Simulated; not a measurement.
Method: DFT PBE, scalar-relativistic, plane waves, PAW. All cells share a 420 eV cutoff and Γ-centred k meshes spaced at most about 0.3 Å⁻¹ (about 0.25 or finer for metals, 2π included). No spin polarisation.

Temperature and zero-point effects are left out.

Compare these two cells of V₃S, each relaxed at this level.

A.

```yaml
crystal:
  lattice:
    - [-4.72000, 4.72000, 2.27402]
    - [4.72000, -4.72000, 2.27402]
    - [4.72000, 4.72000, -2.27402]
  atoms:
    - { symbol: V, position: [0.85319, 0.85319, 0.18277] }
    - { symbol: V, position: [0.14681, 0.32958, 0.00000] }
    - { symbol: V, position: [0.67043, 0.67043, 0.81723] }
    - { symbol: V, position: [0.32958, 0.14681, 0.00000] }
    - { symbol: V, position: [0.46207, 0.46207, 0.39935] }
    - { symbol: V, position: [0.53793, 0.93728, 0.00000] }
    - { symbol: V, position: [0.06272, 0.06272, 0.60065] }
    - { symbol: V, position: [0.93728, 0.53793, 0.00000] }
    - { symbol: V, position: [0.00000, 0.35755, 0.35755] }
    - { symbol: V, position: [0.64245, 0.00000, 0.64245] }
    - { symbol: V, position: [0.00000, 0.64245, 0.64245] }
    - { symbol: V, position: [0.35755, 0.00000, 0.35755] }
    - { symbol: S, position: [0.50000, 0.78881, 0.28881] }
    - { symbol: S, position: [0.21119, 0.50000, 0.71119] }
    - { symbol: S, position: [0.50000, 0.21119, 0.71119] }
    - { symbol: S, position: [0.78881, 0.50000, 0.28881] }
```

B.

```yaml
crystal:
  lattice:
    - [9.32189, 0.00000, 0.00000]
    - [0.00000, 9.32189, 0.00000]
    - [0.00000, 0.00000, 4.64293]
  atoms:
    - { symbol: V, position: [0.08995, 0.58995, 0.50000] }
    - { symbol: V, position: [0.41005, 0.91005, 0.00000] }
    - { symbol: V, position: [0.79746, 0.29746, 0.00000] }
    - { symbol: V, position: [0.70254, 0.20254, 0.50000] }
    - { symbol: V, position: [0.00000, 0.85307, 0.75000] }
    - { symbol: V, position: [0.00000, 0.14693, 0.75000] }
    - { symbol: V, position: [0.58995, 0.91005, 0.50000] }
    - { symbol: V, position: [0.91005, 0.58995, 0.00000] }
    - { symbol: V, position: [0.79746, 0.70254, 0.50000] }
    - { symbol: V, position: [0.29746, 0.79746, 0.50000] }
    - { symbol: V, position: [0.50000, 0.35307, 0.75000] }
    - { symbol: V, position: [0.58995, 0.08995, 0.00000] }
    - { symbol: V, position: [0.50000, 0.64693, 0.75000] }
    - { symbol: V, position: [0.91005, 0.41005, 0.50000] }
    - { symbol: V, position: [0.14693, 0.00000, 0.25000] }
    - { symbol: V, position: [0.41005, 0.08995, 0.50000] }
    - { symbol: V, position: [0.29746, 0.20254, 0.00000] }
    - { symbol: V, position: [0.08995, 0.41005, 0.00000] }
    - { symbol: V, position: [0.35307, 0.50000, 0.25000] }
    - { symbol: V, position: [0.85307, 0.00000, 0.25000] }
    - { symbol: V, position: [0.20254, 0.70254, 0.00000] }
    - { symbol: V, position: [0.70254, 0.79746, 0.00000] }
    - { symbol: V, position: [0.64693, 0.50000, 0.25000] }
    - { symbol: V, position: [0.20254, 0.29746, 0.50000] }
    - { symbol: S, position: [0.00000, 0.20940, 0.25000] }
    - { symbol: S, position: [0.00000, 0.79060, 0.25000] }
    - { symbol: S, position: [0.50000, 0.70940, 0.25000] }
    - { symbol: S, position: [0.50000, 0.29060, 0.25000] }
    - { symbol: S, position: [0.29060, 0.50000, 0.75000] }
    - { symbol: S, position: [0.20940, 0.00000, 0.75000] }
    - { symbol: S, position: [0.70940, 0.50000, 0.75000] }
    - { symbol: S, position: [0.79060, 0.00000, 0.75000] }
```

Question: Which is lower in energy, and by how much?

Answer: They are level within the accuracy (3 meV/atom apart, with B the lower in these runs). A has space group I-42m (No. 121), 12.7 Å³/atom and no gap on its mesh; B has space group P4_2/nbc (No. 133), 12.6 Å³/atom and no gap. Counting V atoms around S (those within 1.25 times the shortest such distance or 1.15 times the sum of covalent radii, 1.27 where that leaves under three), A and B both have S 8. Origin: A, reached from a cell as deposited in COD; B, reached from a Materials Project cell.

For metals, differences of a few meV/atom aren't resolved. No Hubbard U is applied to the 3d shell of V.
